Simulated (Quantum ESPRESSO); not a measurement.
# TiS2 in Quantum ESPRESSO: a series of runs

One slab, TiS2, is run at these levels: PBE; tasks: work function.

Program: Quantum ESPRESSO 7.5. These are calculated values, not measurements. Logs are shortened: lines on timing, memory, paths and dates and some standing lists are left out, and cuts for length are marked.

## Step 1: The slab as given

The cell holds a slab with vacuum, 6 atoms: a = 3.412 Å, b = 3.412 Å, c = 23.543 Å, α = 90.00°, β = 90.00°, γ = 120.00°.

## Step 2: Work function, PBE

Contents of pw.in:

```
&CONTROL
  calculation = 'scf'
  prefix = 'pwscf'
  outdir = './tmp'
  pseudo_dir = './pseudo'
  tprnfor = .true.
  disk_io = 'low'
/
&SYSTEM
  ibrav = 0
  celldm(1) = 8
  nat = 6
  ntyp = 2
  ecutwfc = 45
  ecutrho = 360
  nbnd = 33
  occupations = 'smearing'
  smearing = 'fd'
  degauss = 0.00367493
/
&ELECTRONS
  conv_thr = 6d-09
  electron_maxstep = 150
  mixing_beta = 0.3
  mixing_mode = 'local-TF'
/
ATOMIC_SPECIES
S     32.0600 s_pbe_v1.4.uspp.F.UPF
Ti    47.8670 ti_pbe_v1.4.uspp.F.UPF
CELL_PARAMETERS alat
  0.8059683274103  -0.0000000000000   0.0000000000000
 -0.4029841637049   0.6979890461828   0.0000000000000
  0.0000000000000   0.0000000000000   5.5611096611253
ATOMIC_POSITIONS crystal
S      0.6666666667    0.3333333334    0.3185727939
Ti     0.0000000000    0.0000000000    0.3790485293
S      0.3333333333    0.6666666666    0.4395242646
S      0.6666666667    0.3333333334    0.5604757354
Ti     0.0000000000    0.0000000000    0.6209514707
S      0.3333333333    0.6666666666    0.6814272061
K_POINTS automatic
9 9 1 0 0 0
```

Contents of pp_density.in:

```
&INPUTPP
  prefix = 'pwscf'
  outdir = './tmp'
  filplot = 'density.dat'
  plot_num = 0
/
&PLOT
  nfile = 1
  filepp(1) = 'density.dat'
  iflag = 3
  output_format = 6
  fileout = 'density.cube'
/
```

Contents of pp_potential.in:

```
&INPUTPP
  prefix = 'pwscf'
  outdir = './tmp'
  filplot = 'potential.dat'
  plot_num = 11
/
&PLOT
  nfile = 1
  filepp(1) = 'potential.dat'
  iflag = 3
  output_format = 6
  fileout = 'potential.cube'
/
```

Potentials or basis: GBRV 1.5 PBE.

The run is started by

```console
> OMP_NUM_THREADS=1 mpirun -n 2 pw.x -nk 2 -in pw.in > pw.out
> OMP_NUM_THREADS=1 mpirun -n 1 pp.x -in pp_density.in > pp_density.out
> OMP_NUM_THREADS=1 mpirun -n 1 pp.x -in pp_potential.in > pp_potential.out
```

pw.out:

```text
This program is part of the open-source Quantum ESPRESSO suite
     for quantum simulation of materials; please cite
         "P. Giannozzi et al., J. Phys.:Condens. Matter 21 395502 (2009);
         "P. Giannozzi et al., J. Phys.:Condens. Matter 29 465901 (2017);
         "P. Giannozzi et al., J. Chem. Phys. 152 154105 (2020);
     in publications or presentations arising from this work. More details at

     Message from routine setup:
     using ibrav=0 with symmetry is DISCOURAGED, use correct ibrav instead

     K-points division:     npool     =       2
     Subspace diagonalization in iterative solution of the eigenvalue problem:
     a serial algorithm will be used

     G-vector sticks info
     --------------------
     sticks:   dense  smooth     PW     G-vecs:    dense   smooth      PW
     Sum        1039     511    151               185063    65259   10779

     Using Slab Decomposition

     bravais-lattice index     =            0
     lattice parameter (alat)  =       8.0000  a.u.
     unit-cell volume          =    1601.7621 (a.u.)^3
     number of atoms/cell      =            6
     number of atomic types    =            2
     number of electrons       =        48.00
     number of Kohn-Sham states=           33
     kinetic-energy cutoff     =      45.0000  Ry
     charge density cutoff     =     360.0000  Ry
     scf convergence threshold =      6.0E-09
     mixing beta               =       0.3000
     number of iterations used =            8  local-TF  mixing
     Exchange-correlation=  SLA  PW   PBX  PBC
                           (   1   4   3   4   0   0   0)

     celldm(1)=   8.000000  celldm(2)=   0.000000  celldm(3)=   0.000000
     celldm(4)=   0.000000  celldm(5)=   0.000000  celldm(6)=   0.000000

     crystal axes: (cart. coord. in units of alat)
               a(1) = (   0.805968  -0.000000   0.000000 )
               a(2) = (  -0.402984   0.697989   0.000000 )
               a(3) = (   0.000000   0.000000   5.561110 )

     reciprocal axes: (cart. coord. in units 2 pi/alat)
               b(1) = (  1.240744  0.716344 -0.000000 )
               b(2) = (  0.000000  1.432687 -0.000000 )
               b(3) = ( -0.000000 -0.000000  0.179820 )

     PseudoPot. # 1 for S  read from file:
     s_pbe_v1.4.uspp.F.UPF
     Pseudo is Ultrasoft + core correction, Zval =  6.0
     Generated by new atomic code, or converted to UPF format
     Using radial grid of  907 points,  6 beta functions with:
                l(1) =   0
                l(2) =   0
                l(3) =   1
                l(4) =   1
                l(5) =   2
                l(6) =   2
     Q(r) pseudized with  8 coefficients,  rinner =    1.300   1.300   1.300
                                                       1.300   1.300

     PseudoPot. # 2 for Ti read from file:
     ti_pbe_v1.4.uspp.F.UPF
     Pseudo is Ultrasoft + core correction, Zval = 12.0
     Generated by new atomic code, or converted to UPF format
     Using radial grid of  851 points,  6 beta functions with:
                l(1) =   0
                l(2) =   0
                l(3) =   1
                l(4) =   1
                l(5) =   2
                l(6) =   2
     Q(r) pseudized with  6 coefficients,  rinner =    1.000   1.000   1.000
                                                       1.000   1.000

     atomic species   valence    mass     pseudopotential
     S                 6.00    32.06000     S ( 1.00)
     Ti               12.00    47.86700     Ti( 1.00)

     12 Sym. Ops., with inversion, found

   Cartesian axes

     site n.     atom                  positions (alat units)
         1        S      tau(   1) = (   0.4029842   0.2326630   1.7716182  )
         2        Ti     tau(   2) = (   0.0000000   0.0000000   2.1079304  )
         3        S      tau(   3) = (   0.0000000   0.4653260   2.4442426  )
         4        S      tau(   4) = (   0.4029842   0.2326630   3.1168670  )
         5        Ti     tau(   5) = (   0.0000000   0.0000000   3.4531792  )
         6        S      tau(   6) = (   0.0000000   0.4653260   3.7894914  )

     number of k points=    12  Fermi-Dirac smearing, width (Ry)=  0.0037
                       cart. coord. in units 2pi/alat
        k(    1) = (   0.0000000   0.0000000   0.0000000), wk =   0.0246914
        k(    2) = (   0.0000000   0.1591875   0.0000000), wk =   0.1481481
        k(    3) = (   0.0000000   0.3183749   0.0000000), wk =   0.1481481
        k(    4) = (   0.0000000   0.4775624   0.0000000), wk =   0.1481481
        k(    5) = (   0.0000000   0.6367499   0.0000000), wk =   0.1481481
        k(    6) = (   0.1378604   0.2387812   0.0000000), wk =   0.1481481
        k(    7) = (   0.1378604   0.3979687   0.0000000), wk =   0.2962963
        k(    8) = (   0.1378604   0.5571561   0.0000000), wk =   0.2962963
        k(    9) = (   0.1378604   0.7163436   0.0000000), wk =   0.1481481
        k(   10) = (   0.2757208   0.4775624   0.0000000), wk =   0.1481481
        k(   11) = (   0.2757208   0.6367499   0.0000000), wk =   0.2962963
        k(   12) = (   0.4135812   0.7163436   0.0000000), wk =   0.0493827

     Dense  grid:   185063 G-vectors     FFT dimensions: (  40,  40, 270)

     Smooth grid:    65259 G-vectors     FFT dimensions: (  27,  27, 192)

     Check: negative core charge=   -0.000004

     Initial potential from superposition of free atoms

     starting charge      45.9998, renormalised to      48.0000

     negative rho (up, down):  2.551E-03 0.000E+00
     Starting wfcs are   36 randomized atomic wfcs

     Self-consistent Calculation

     iteration #  1     ecut=    45.00 Ry     beta= 0.30
     Davidson diagonalization with overlap
     ethr =  1.00E-02,  avg # of iterations =  2.2

     Threshold (ethr) on eigenvalues was too large:
     Diagonalizing with lowered threshold

     Davidson diagonalization with overlap
     ethr =  6.67E-04,  avg # of iterations =  2.0

     negative rho (up, down):  2.224E-03 0.000E+00

     total energy              =    -335.54265075 Ry
     estimated scf accuracy    <       0.40856582 Ry

     iteration #  2     ecut=    45.00 Ry     beta= 0.30
     Davidson diagonalization with overlap
     ethr =  8.51E-04,  avg # of iterations =  1.0

     negative rho (up, down):  1.944E-03 0.000E+00

     total energy              =    -335.44958112 Ry
     estimated scf accuracy    <       0.28257374 Ry

     iteration #  3     ecut=    45.00 Ry     beta= 0.30
     Davidson diagonalization with overlap
     ethr =  5.89E-04,  avg # of iterations =  2.0

     negative rho (up, down):  1.853E-03 0.000E+00

     total energy              =    -335.46498588 Ry
     estimated scf accuracy    <       0.07659276 Ry

     iteration #  4     ecut=    45.00 Ry     beta= 0.30
     Davidson diagonalization with overlap
     ethr =  1.60E-04,  avg # of iterations =  1.0

     negative rho (up, down):  1.791E-03 0.000E+00

     total energy              =    -335.46336043 Ry
     estimated scf accuracy    <       0.02774925 Ry

     iteration #  5     ecut=    45.00 Ry     beta= 0.30
     Davidson diagonalization with overlap
     ethr =  5.78E-05,  avg # of iterations =  2.1

     negative rho (up, down):  2.005E-03 0.000E+00

     total energy              =    -335.46517489 Ry
     estimated scf accuracy    <       0.00797341 Ry

     iteration #  6     ecut=    45.00 Ry     beta= 0.30
     Davidson diagonalization with overlap
     ethr =  1.66E-05,  avg # of iterations =  2.2
[... 87 lines left out ...]
     iteration # 16     ecut=    45.00 Ry     beta= 0.30
     Davidson diagonalization with overlap
     ethr =  1.28E-09,  avg # of iterations =  2.2

     negative rho (up, down):  2.166E-03 0.000E+00

     total energy              =    -335.46487169 Ry
     estimated scf accuracy    <       0.00000008 Ry

     iteration # 17     ecut=    45.00 Ry     beta= 0.30
     Davidson diagonalization with overlap
     ethr =  1.77E-10,  avg # of iterations =  4.2

     negative rho (up, down):  2.172E-03 0.000E+00

     total energy              =    -335.46487169 Ry
     estimated scf accuracy    <       0.00000009 Ry

     iteration # 18     ecut=    45.00 Ry     beta= 0.30
     Davidson diagonalization with overlap
     ethr =  1.77E-10,  avg # of iterations =  2.0

     negative rho (up, down):  2.171E-03 0.000E+00

     total energy              =    -335.46487170 Ry
     estimated scf accuracy    <       0.00000002 Ry

     iteration # 19     ecut=    45.00 Ry     beta= 0.30
     Davidson diagonalization with overlap
     ethr =  3.72E-11,  avg # of iterations =  2.3

     negative rho (up, down):  2.171E-03 0.000E+00

     End of self-consistent calculation

          k = 0.0000 0.0000 0.0000 (  8051 PWs)   bands (ev):

   -56.9002 -56.9002 -33.1271 -33.1270 -33.0800 -33.0800 -33.0800 -33.0800
   -12.8849 -12.6810 -11.6938 -11.4152  -4.2277  -3.4627  -1.9847  -1.9847
    -1.9617  -1.9617  -1.1110   0.0340   0.7265   0.7265   0.8148   0.8148
     1.2358   1.2358   1.2443   1.2443   1.7797   2.1208   4.2950   4.2951
     4.4432

          k = 0.0000 0.1592 0.0000 (  8114 PWs)   bands (ev):

   -56.8988 -56.8988 -33.1241 -33.1241 -33.0950 -33.0950 -33.0834 -33.0834
   -12.7430 -12.5414 -11.6392 -11.3772  -4.0680  -3.3290  -2.4544  -2.2728
    -1.9421  -1.9091  -0.6786  -0.3392  -0.2143   0.1731   0.1871   0.2648
     1.3985   1.4123   1.7513   1.7716   2.0264   2.3738   3.9075   3.9922
     4.1765

          k = 0.0000 0.3184 0.0000 (  8160 PWs)   bands (ev):

   -56.8953 -56.8953 -33.1331 -33.1331 -33.1165 -33.1164 -33.0920 -33.0920
   -12.3527 -12.1609 -11.4942 -11.2807  -3.6830  -3.1022  -3.0167  -2.6746
    -1.8702  -1.8517  -1.8136  -1.6931  -0.4243  -0.3949  -0.2857   0.0663
     1.2038   1.2718   2.1724   2.2159   2.3339   2.6073   3.5663   3.8711
     4.0579

          k = 0.0000 0.4776 0.0000 (  8190 PWs)   bands (ev):

   -56.8913 -56.8913 -33.1758 -33.1758 -33.1080 -33.1079 -33.1018 -33.1018
   -11.8357 -11.6698 -11.3104 -11.1704  -3.7786  -3.5870  -3.2365  -2.9499
    -2.6845  -2.0983  -1.8924  -1.8108  -0.9330  -0.6632  -0.5307  -0.4234
     0.9554   1.0740   2.2754   2.3145   2.5201   2.6987   3.9588   4.1268
     4.3366

          k = 0.0000 0.6367 0.0000 (  8188 PWs)   bands (ev):

   -56.8887 -56.8887 -33.2035 -33.2035 -33.1082 -33.1082 -33.1024 -33.1023
   -11.4374 -11.3237 -11.1581 -11.0884  -4.3812  -4.3196  -3.4824  -3.1117
    -2.2203  -1.9926  -1.9756  -1.8816  -1.4098  -0.7802  -0.7072  -0.5499
     0.8141   0.9460   2.2711   2.2794   2.6310   2.6800   4.2213   4.4526
     4.5059

          k = 0.1379 0.2388 0.0000 (  8115 PWs)   bands (ev):

   -56.8964 -56.8964 -33.1201 -33.1201 -33.1189 -33.1189 -33.0907 -33.0907
   -12.4763 -12.2806 -11.5393 -11.3100  -3.7844  -3.1298  -2.8776  -2.5824
    -1.9480  -1.9333  -1.1946  -1.1753  -0.5354  -0.4917  -0.3607   0.1765
     1.4966   1.5611   1.9465   1.9696   2.3201   2.6013   3.6889   3.9427
     3.9501
[... 19 lines left out ...]
   -56.8880 -56.8880 -33.2023 -33.2022 -33.1186 -33.1186 -33.1009 -33.1009
   -11.3274 -11.2355 -11.1136 -11.0669  -4.3418  -4.3069  -3.4741  -3.1555
    -2.0905  -2.0890  -2.0307  -1.9716  -1.3775  -1.3251  -1.1311  -0.9107
     1.1817   1.3355   2.2954   2.3022   2.5787   2.6104   3.9864   4.1085
     4.5103

          k = 0.2757 0.4776 0.0000 (  8169 PWs)   bands (ev):

   -56.8896 -56.8896 -33.1777 -33.1777 -33.1232 -33.1232 -33.1041 -33.1041
   -11.5824 -11.4329 -11.2244 -11.1274  -3.5997  -3.4950  -3.3422  -3.2540
    -2.4356  -2.1517  -2.0177  -1.9063  -1.7868  -1.7157  -0.8230  -0.7748
     1.6701   1.7280   2.1029   2.3236   2.5149   2.5193   3.4994   3.6460
     4.4372

          k = 0.2757 0.6367 0.0000 (  8177 PWs)   bands (ev):

   -56.8876 -56.8876 -33.1872 -33.1872 -33.1397 -33.1397 -33.1000 -33.1000
   -11.2586 -11.1598 -11.0970 -11.0738  -3.8950  -3.8636  -3.4779  -3.2651
    -2.5403  -2.4503  -2.0437  -1.9841  -1.8525  -1.5833  -1.3391  -1.1848
     1.6918   1.8011   2.2606   2.3977   2.4304   2.4894   3.6580   3.8175
     4.3388

          k = 0.4136 0.7163 0.0000 (  8181 PWs)   bands (ev):

   -56.8869 -56.8869 -33.1680 -33.1680 -33.1680 -33.1680 -33.0986 -33.0986
   -11.1170 -11.1170 -11.0396 -11.0396  -3.5186  -3.5186  -3.3927  -3.3156
    -3.3156  -3.1486  -2.0336  -1.7380  -1.7380  -1.7064  -1.5159  -1.5159
     1.9131   1.9221   2.2995   2.2995   2.4616   2.4616   3.8523   3.8524
     4.1934

     the Fermi energy is     0.7684 ev

!    total energy              =    -335.46487170 Ry
     estimated scf accuracy    <          4.8E-09 Ry
     smearing contrib. (-TS)   =      -0.00068702 Ry
     internal energy E=F+TS    =    -335.46418468 Ry

     The total energy is F=E-TS. E is the sum of the following terms:
     one-electron contribution =   -1951.93152016 Ry
     hartree contribution      =     979.61631340 Ry
     xc contribution           =     -69.78833394 Ry
     ewald contribution        =     706.63935601 Ry

     convergence has been achieved in  19 iterations

     negative rho (up, down):  2.171E-03 0.000E+00

     Forces acting on atoms (cartesian axes, Ry/au):

     atom    1 type  1   force =     0.00000000    0.00000000    0.00047170
     atom    2 type  2   force =     0.00000000   -0.00000000    0.00006949
     atom    3 type  1   force =    -0.00000000   -0.00000000   -0.00597544
     atom    4 type  1   force =    -0.00000000    0.00000000    0.00597544
     atom    5 type  2   force =     0.00000000    0.00000000   -0.00006949
     atom    6 type  1   force =     0.00000000   -0.00000000   -0.00047170

     Total force =     0.008477     Total SCF correction =     0.000192

=------------------------------------------------------------------------------=
   JOB DONE.
=------------------------------------------------------------------------------=
```

Wall time 97 s (2 MPI ranks of Intel Xeon Platinum 8488C (Sapphire Rapids), shared host); peak memory 0.88 GiB.

Results:

```
Free energy                     : -4564.2321 eV
Largest force                   : 0.154 eV/Å
Band gap on the k mesh          : none (metal or under the smearing width)
Work function of the upper face : 5.83 eV
Work function of the lower face : 5.83 eV
```

Forces on the atoms (eV/Å):
```
S    0.000  0.000  0.012
Ti   0.000  0.000  0.002
S    0.000  0.000 -0.154
S    0.000  0.000  0.154
Ti   0.000  0.000 -0.002
S    0.000  0.000 -0.012
```

Levels at points of the mesh, in eV from the Fermi level:
| k point | band 22 | band 23 | band 24 | band 25 | band 26 | band 27 |
| --- | --- | --- | --- | --- | --- | --- |
| (0.00, 0.00, 0.00) | -0.04 | 0.05 | 0.05 | 0.47 | 0.47 | 0.48 |

[end of part 1 of 3]
